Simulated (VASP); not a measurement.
# Energy to pull the layers apart: ENCUT (eV) in 8 series

VASP 6.6.1, energy to pull the layers apart. Wanted: separation energy at the given spacing within 0.2 meV/Å²; stress along the normal within 0.05 GPa.

Each entry is the loosest tested value from which on all tighter ones lie within half of the tolerance of the tightest run of that material's series.

| Material | Functional | Separation energy at the given spacing: ENCUT (eV) | Stress along the normal: ENCUT (eV) |
|---|---|---|---|
| SnO (P4/nmm) | PBE+D2 | 450 | 900 |
| MoS₂ (P6_3/mmc) | rev-vdW-DF2 | ≤ 300 | 700 |
| MoS₂ (P6_3/mmc) | optPBE-vdW | ≤ 300 | 700 |
| PbO (P4/nmm) | vdW-DF2 | 450 | 900 |
| WS₂ (P6_3/mmc) | PBE+ULG | 350 | 600 |
| MoTe₂ (P6_3/mmc) | vdW-DF-cx | ≤ 300 | 700 |
| PbO (P4/nmm) | rev-vdW-DF2 | 450 | 900 |

A ≤ means that even the loosest run tried was enough; a > means that the value before the tightest run was still off, so the need isn't settled.

Which value would you start from for ZrS₂ (P-3m1)?

Its own series gives Separation energy at the given spacing: ENCUT (eV): ≤ 300; Stress along the normal: ENCUT (eV): 600. That lies within the range of the other materials without C, N, O and F in the table (600 to 700 eV for the stress along the normal).

Time and hardware: 8 timed runs behind this (inputs of 3 to 6 atoms) took 27 min to 3 h of wall time each (median 2.5 h), on 4 MPI ranks of various AMD EPYC and Intel Xeon processors. For example: PBE+D3 relaxation (3 atoms), 30 min; rev-vdW-DF2 relaxation (2 runs, 4 to 6 atoms), 2.5 to 3 h each. This isn't a like-for-like benchmark. The hosts were shared with other jobs, which can slow a run.
